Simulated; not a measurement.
# ScH2 (Fm-3m)

Method: DFT PBE, scalar-relativistic, plane waves, PAW.

Plane waves to 420 eV, a k mesh through Γ of 16×16×16 on the computed 3-atom cell and Gaussian smearing (0.10 eV); no spin polarisation.

The structure is relaxed at this level of theory with its symmetry kept. Whether it is the stable form of this composition wasn't checked.

```xyz
3
Lattice="0.0000 2.3878 2.3878 2.3878 0.0000 2.3878 2.3878 2.3878 0.0000" Properties=species:S:1:pos:R:3 pbc="T T T"
Sc    0.0000    0.0000    0.0000
H     1.1939    1.1939    1.1939
H     3.5817    3.5817    3.5817
```

```
Space group                                                       : Fm-3m (No. 225)
Volume per atom                                                   : 9.08 Å³
Formation energy from the elements' standard states (uncorrected) : -0.674 eV/atom
Kohn–Sham band gap                                                : none (metal)
Density of states at the Fermi level                              : 0.73 states/eV per cell
Löwdin character within 0.5 eV of the Fermi level                 : Sc 3d 92 %, unprojected 5 %
Bulk modulus                                                      : 96 GPa
Its pressure derivative                                           : 3.8
Bader charges (e)                                                 : Sc (1 in the cell) 1.56, H (2 in the cell) -0.78
```

Time and hardware: 11 of the runs behind this (inputs of 2 to 3 atoms) needed 2 to 16 s of wall time each (median 2.1 s), on 1 to 4 threads of Intel Xeon 6975P-C (Granite Rapids), where recorded. Of these: PBE cell relaxation, 2 s on 4 threads; PBE single point (8 runs), 2 to 16 s each on one thread. Each time covers all that its run computed. Some hosts were shared, so the times are rough. The program was a development build.
